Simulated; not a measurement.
A run of the program is set up as follows.

Contents of input.yaml:

```yaml
crystal:
  lattice:
    - [1.838, 1.0611697948, 6.4566666667]
    - [-1.838, 1.0611697948, 6.4566666667]
    - [0.0, -2.1223395895, 6.4566666667]
  atoms:
    - { symbol: Se, position: [0.261, 0.261, 0.261] }
    - { symbol: Se, position: [0.739, 0.739, 0.739] }
    - { symbol: Cu, position: [0.856, 0.856, 0.856], spin: 0.6 }
    - { symbol: Cr, position: [0.0, 0.0, 0.0], spin: 3.0 }
hamiltonian:
  xc: r2scan
  pseudopotentials: { kind: paw }
  hubbard:
    sites:
      - { species: Cr, l: d, u_eff: 3.0 }
      - { species: Cu, l: d, u_eff: 3.0 }
magnetization:
  spin_polarized: true
kpoints:
  mp_grid: { grid: [9, 9, 9] }
  band_path:
    path:
      - [[0.0, 0.0, 0.0], [0.5, 0.0, 0.0], [0.5, 0.1846745127, -0.1846745127]]
      - [[0.8153254873, 0.5, 0.1846745127], [0.5, 0.5, 0.5], [0.0, 0.0, 0.0], [0.3423372563, 0.0, -0.3423372563]]
      - [[0.6576627437, 0.3423372563, 0.0], [0.5, 0.5, 0.0], [0.6576627437, 0.6576627437, 0.1846745127], [0.5, 0.5, 0.5]]
      - [[0.5, 0.0, 0.0], [0.8153254873, 0.3423372563, 0.3423372563]]
    npoints: 14
scf:
  occupations: { method: fermi_dirac, width: 0.05 }
  n_extra_bands: 10
output:
  forces: true
  stress: true
  eigenvalues: true
  fatbands: false
```

Potentials or basis: built-in PAW.

The run is started by

```console
$ dft run input.yaml --threads 2 --pin off --max-ram 5632MiB --backend cpu --events-out ev --progress --plain --runs-dir out
```

Problem. What does it give for the net moment?

Solution. 3.00 μB per cell.

Problem. What does it give for the pressure?

Solution. 3.8 GPa.

Problem. Predict the absolute moment.

Solution. 4.14 μB per cell.

Eigenvalues of the final occupation matrices:
| site | spin | trace | eigenvalues |
| --- | --- | --- | --- |
| site 1 | 1 | 4.91 | 0.98 0.98 0.98 0.99 0.99 |
| site 1 | 2 | 4.95 | 0.98 0.99 0.99 1.00 1.00 |
| site 2 | 1 | 4.10 | 0.57 0.57 0.99 0.99 0.99 |
| site 2 | 2 | 0.59 | 0.05 0.05 0.06 0.22 0.22 |

Caveat: the magnetic or orbital state may not be the lowest; the PAW data sets come from PBE, with cores solved anew for the run's functional, which leaves a small shift of forces and pressure; forces of over 1 eV/Å show positions far from the minimum, so gaps and moduli don't describe the material at rest. The state reached can hang on the start; a lower one may exist.

The r2SCAN+U band structure behind this (4 atoms in its input) needed 2.7 min on 2 threads of Arm Neoverse V2, with a peak memory of 1.1 GiB. The host was shared, and the program was a development build.
